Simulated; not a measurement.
TiZn: a vibration from a frozen displacement

These are results of an electronic-structure code, DFT PBEsol, scalar-relativistic, plane waves, PAW, not measurements. Cutoff 420 eV, Γ-centred 16×16×16 k-points, Gaussian smearing of 0.15 eV. No spin polarisation. Energies are free energies at this smearing, counted from the undisturbed cell; pressure is positive in compression.

The starting cell (as given, not relaxed at this level; it stands at -2.8 GPa, and it needn't be the usual structure):

```
Ti Zn
1.0
     3.12375    0.00000    0.00000
     0.00000    3.12375    0.00000
     0.00000    0.00000    3.12375
Ti Zn
1 1
Direct
  0.50000 0.50000 0.50000
  0.00000 0.00000 0.00000
```

Every Zn atom is moved by x along the Cartesian unit vector (-0.577, -0.577, -0.577); the cell and all other atoms stay fixed. The cell's volume is 30.48 Å³; the moved atoms weigh 65.380 u together and the others 47.867 u. Some rows repeat others by symmetry and weren't run.

```csv
x (Å),ΔE (meV/cell),total force on the moved atoms along the move (eV/Å),pressure (GPa)
-0.3000,248.23,1.7831,0.8959
-0.2625,186.63,1.5065,0.0116
-0.2250,134.96,1.2523,-0.7440
-0.1875,92.48,1.0165,-1.3757
-0.1500,58.54,0.7959,-1.8873
-0.1125,32.65,0.5868,-2.2820
-0.0750,14.42,0.3864,-2.5623
0.0000,0.00,0.0000,-2.7855
0.0750,14.42,-0.3864,-2.5623
0.1125,32.65,-0.5868,-2.2820
0.1500,58.54,-0.7959,-1.8873
0.1875,92.48,-1.0165,-1.3757
0.2250,134.96,-1.2523,-0.7440
0.2625,186.63,-1.5065,0.0116
0.3000,248.23,-1.7831,0.8959
```

Problem. What frequency belongs to this motion?

Solution. The force constant is k = −dF/dx = 5.152 eV/Å², from the parabola through x = -0.0750, 0 and 0.0750. In every cell the moved atoms swing against the rest, so the mass is μ = m₁m₂/(m₁ + m₂) = 27.635 u, and ν̃ = 521.5 cm⁻¹ × √(|k|/μ) = 225 cm⁻¹, at this cell's pressure of -2.8 GPa. To first order in x, and within 1 %, the force on every atom lies along the move and, within each of the two groups, in proportion to the atom's mass, so this is itself a mode at the zone centre of this cell.

Problem. How far does the harmonic law reach?

Solution. At x = -0.300 Å, kx²/2 = 231.85 meV against the computed 248.23 meV (+7.1 %): the well is still close to harmonic there.

Problem. The pressure changes with x². What does that say about the frequency under compression?

Solution. With E = k(V)x²/2, k ∝ V^(−2γ) and x scaling with the cell as V^(1/3), P − P0 = −∂E/∂V = (2γ − 2/3) ΔE/V. At x = 0.1125 Å, V(P − P0) = 30.48 × 0.50342 / 160.2 eV = 95.77 meV and ΔE = 32.65 meV, so γ = 1/3 + V(P − P0)/(2ΔE) = 1.80. This is the Grüneisen parameter of the motion under uniform scaling of the cell: shrinking the cell evenly by 1 % in volume raises the frequency by about 1.80 %.

In a metal these slopes depend on the k mesh and the smearing.

Run times: 8 of the runs behind this (PBEsol single point; inputs of 2 atoms) took 1.7 to 6.4 s of wall time each (median 6.2 s), on one thread (processor not recorded). The program was a development build.
